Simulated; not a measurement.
**RbCdF$_{3}$: strain energy, fitted**

RbCdF$_{3}$, Pm-3m, a = 4.416 Å. The structure is a Materials Project entry; whether it is the stable form wasn't checked. The program: r2SCAN, PAW, 500 eV, Γ-centred 6×6×6 mesh on 5 atoms, Gaussian smearing 0.02 eV; no spin polarisation. Series: strain along c alone, the other axes held, atoms fixed by symmetry; x is the strain in per cent. y is the free energy over the unstrained cell, V0 = 17.224 Å³/atom.

```tsv
x (%)	y (meV/atom)
-4.5	?
-3.0	6.64
-1.5	1.55
0.0	0.00
1.5	1.47
3.0	5.48
4.5	11.63
```

**Question.** Fit y = c2 x² + c3 x³ to the other rows, turn c2 into a modulus, and predict the missing energy.

**Answer.** Least squares on the rows shown. y = 0.67244 x² − 0.021733 x³. In eV per unit strain² c2 is 6.724; this is C33 with relaxed ions (E = ½ C33 V0 ε²): 2 × 6.724 × 160.2 / (17.224) = 125 GPa. The unstrained cell keeps some stress along the strain, worth a slope of 0.03 meV/atom per %, which the form leaves out. At x = -4.5 the fit asked for gives 15.60 meV/atom. The run gave 15.93 meV/atom, so the fit is 0.33 meV/atom too low, 2.1 % of the span of the series, against an rms of 0.02 meV/atom on the fitted rows. The row lies outside the fitted range. With a term in x⁴ added, a fit to the same known rows predicts 15.53 meV/atom, further off still.

Symmetry holds off the tilts and polar distortions that many cubic perovskites undergo.

Cost: 7 runs of about 1.6 core-minutes in all, on Arm Neoverse V2 (shared hosts).